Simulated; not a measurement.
## Sensitivity of the gradients in La3NbO7 to the input

Cell: an entry of the Crystallography Open Database (COD), its atoms then relaxed with PBE in this cell.

Space group Cmcm (No. 63); a = 11.1670, b = 7.6290, c = 7.7530 Å.

| site | Wyckoff | site symmetry | x | y | z |
| --- | --- | --- | --- | --- | --- |
| La1 | 4a | 2/m.. | 0.0000 | 0.0000 | 0.0000 |
| La3 | 8g | ..m | 0.7266 | 0.7974 | 0.2500 |
| Nb | 4b | 2/m.. | 0.5000 | 0.0000 | 0.0000 |
| O9 | 16h | 1 | 0.6249 | 0.8149 | 0.9661 |
| O17 | 4c | m2m | 0.5000 | 0.9354 | 0.2500 |
| O19 | 8g | ..m | 0.1304 | 0.0242 | 0.2500 |

One atom of each set is listed; the run and its k-mesh use a cell of 22 atoms with edges of 6.76, 6.76, 7.75 Å.

Reference run. Method: Kohn–Sham DFT, PBE, plane waves and PAW, scalar-relativistic, 420 eV cutoff, Γ-centred 4×4×3 k-points, Fermi–Dirac smearing 0.02 eV.

**Question.** The input is changed as follows: `hamiltonian.hubbard`: not typed → {sites: [{species: Nb, l: d, u_eff: 4.0}], double_counting: amf}; `scf.convergence.dr2_threshold`: not typed → 0.0001; `scf.eigensolver.kind`: not typed → davidson; `basis.precision`: not typed → f64. What happens to V_zz (10²¹ V/m²) and η?

**Answer.** 

```
site  V_zz reference  η reference  V_zz changed  η changed
 La1           -20.7         0.94         -20.7       0.94
 La3           18.20         0.76         18.24       0.76
  Nb            3.89         0.75          4.10       0.67
  O9            1.20         0.90          1.14       0.80
 O17           -1.89         0.42         -2.14       0.10
 O19           -1.06         0.91         -1.06       0.91
```

The largest change of V_zz is on O17, from -1.89 to -2.14. In per cent, |V_zz| changes by 0 on La, +5 on Nb, -5 to +13 on O (all sites that start above 0.5). Where |V_zz| stays above 0.1, η moves most on O17, from 0.42 to 0.10. New warnings: force scf threshold loose. In the changed run the SCF threshold is loose, so its values aren't converged ones.

On the reference run: Without spin–orbit coupling (the program notes it for La and Nb) the gradients can shift by some per cent, and by up to a factor of two, as the program warns. The database positions were far from equilibrium, so the relaxed structure may not be the compound's real one.

Of two timed runs behind this (inputs of 22 atoms), the shorter took 2 min of wall time and the longer 3.9 min, on one thread of Arm Neoverse V1. Launch command: `dft run input.yaml --threads 1 --pin off --max-ram 3072MiB --backend cpu --events-out ev --progress --plain --runs-dir out`. The hosts were shared, and the program was a development build.
